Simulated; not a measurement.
CaTi2O5 — coordination and 17O quadrupole coupling

Cell: a Materials Project structure (computed, not necessarily an observed phase), atoms as given.

Space group Pmmn:1 (No. 59); a = 3.6170, b = 11.6100, c = 4.8980 Å.

| site | Wyckoff | site symmetry | x | y | z |
| --- | --- | --- | --- | --- | --- |
| Ca | 2b | mm2 | 0.5000 | 0.0000 | 0.8621 |
| Ti | 4e | m.. | 0.0000 | 0.8478 | 0.3928 |
| O7 | 2a | mm2 | 0.5000 | 0.5000 | 0.4627 |
| O9 | 4e | m.. | 0.5000 | 0.8257 | 0.5307 |
| O13 | 4e | m.. | 0.0000 | 0.1232 | 0.0484 |

One atom of each set is listed.

Method: Kohn–Sham DFT, r2SCAN, plane waves and PAW, scalar-relativistic, 500 eV cutoff, Γ-centred 7×2×5 k-points, Fermi–Dirac smearing 0.02 eV.

Q(17O) = -25.58 mb.

Question: Rank these O sites by |C_Q|, smallest first.
A. O13: 1 Ti at 1.72 Å; also 2 Ca at 2.48 Å
B. O9: 3 Ti at 1.95–2.05 Å; also 1 Ca at 2.59 Å
C. O7: 2 Ti at 1.90 Å, 2 Ca at 2.41 Å

Answer: A (0.758 MHz, η = 0.41), B (0.914 MHz, η = 0.89), C (1.40 MHz, η = 0.91).

The largest force is 0.4 eV/Å, so the atoms aren't at the calculated equilibrium and relaxing them would move these values.

Cost: the run behind this (16 atoms in its input) took 35 s on one thread of Intel Xeon 6975P-C (Granite Rapids). Launch command: `dft run input.yaml --threads 1 --pin off --max-ram 2560MiB --backend cpu --events-out ev --progress --plain --runs-dir out`. The host was shared, so the time is rough. The program was a development build.
